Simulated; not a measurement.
The system is KMnF3.

```
Mn K F
1.0
     4.18930    0.00000    0.00000
     0.00000    4.18930    0.00000
     0.00000    0.00000    4.18930
Mn K F
1 1 3
Direct
  0.00000 0.00000 0.00000
  0.50000 0.50000 0.50000
  0.00000 0.00000 0.50000
  0.00000 0.50000 0.00000
  0.50000 0.00000 0.00000
```

Base run:

```yaml
Program: an electronic-structure code
Functional: PBEsol
Potentials_or_basis: built-in PAW
Cutoff: "420 eV (not typed: the program's choice for these potentials)"
k_mesh: 6 × 6 × 6
Occupations: fermi-dirac, width 0.05 eV
Spin: collinear spin, ferromagnetic start
Starting_moments: "[5.5, 0.0, 0.0, 0.0, 0.0] μB"
```

Its results: band gap on the k mesh 1.07 eV, indirect (least direct gap 1.97 eV); pressure -0.4 GPa.

**Question.** The run is repeated on the same cell with these changes: spin from collinear spin, ferromagnetic start to no spin polarisation. What comes out?

**Answer.** Band gap on the k mesh none (metal or under the smearing width); pressure -11.2 GPa.

Caveats: the PAW data sets come from PBE, with cores solved anew for the run's functional, which leaves a small shift of forces and pressure; a cell with one magnetic atom can't hold antiferromagnetic order, which such compounds often take (some runs); an odd number of electrons without spin polarisation forces a metal (some runs); a magnetic or distorted state may lie lower (some runs); semilocal functionals often make such compounds metallic where correlation or magnetic order opens a gap, which also shifts bond lengths (some runs).

A k mesh can miss the band edges.

Time and hardware: of two timed runs behind this (PBEsol single point; inputs of 5 atoms), the shorter took 3.7 s of wall time and the longer 9.2 s, on one thread of Intel Xeon at 2.3 GHz. Launch command: `dft run input.yaml --threads 1 --pin off --max-ram 3584MiB --backend cpu --events-out ev --progress --plain --runs-dir out`. The hosts were shared, and the program was a development build.
